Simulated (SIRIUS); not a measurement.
## MnSe under changes of volume

One of the cells (24.642 Å³/atom); the others are scaled copies at fixed shape and fractional positions:

```xyz
2
Lattice="0.0000 2.9100 2.9100 2.9100 0.0000 2.9100 2.9100 2.9100 0.0000" Properties=species:S:1:pos:R:3 pbc="T T T"
Se    4.3650    4.3650    4.3650
Mn    0.0000    0.0000    0.0000
```

```yaml
Program: SIRIUS 7.12.0
Functional: PBEsol
Potentials_or_basis: all-electron FP-LAPW
Cutoff: 201 eV
Basis: apw+lo standard
k_mesh: 8 × 8 × 8
Occupations: fermi-dirac, width 0.05 eV
Spin: collinear spin, ferromagnetic start
Starting_moments: "[0.0, 4.0] μB"
```

```csv
volume (Å³/atom),energy over the lowest point (meV/atom),moment (μB per cell)
23.164,8.66,4.68
23.656,?,?
24.149,0.32,4.82
24.642,0.00,4.86
25.135,2.70,4.89
25.628,7.72,4.92
26.121,14.82,4.95
```

Task: What does the run at 23.656 Å³/atom give?

Result: Energy over the lowest point 3.55 meV/atom; moment 4.75 μB per cell.

Worked out: A Birch-Murnaghan fit of order 3 (a polynomial in V^(-2/3)) to the other rows has its minimum at 24.40 Å³/atom with B0 = V·E''(V) = 43 GPa (rough, since the energies scatter). It gives 3.00 meV/atom at 23.656 Å³/atom, against the run's 3.55. A parabola through the other rows of the moment, of slope 0.129 μB per Å³/atom there, gives 4.75 μB, against the run's 4.75.

Energies are extrapolated to zero smearing.

Caveats: a cell with one magnetic atom can't hold antiferromagnetic order, which such compounds often take.

Timing: 7 timed runs behind this (PBEsol equation of state; inputs of 2 atoms) needed 1.9 to 2.4 min of wall time each (median 2 min), on one thread of AMD EPYC 7R43 (Zen 3). The hosts were shared, so the times are rough.
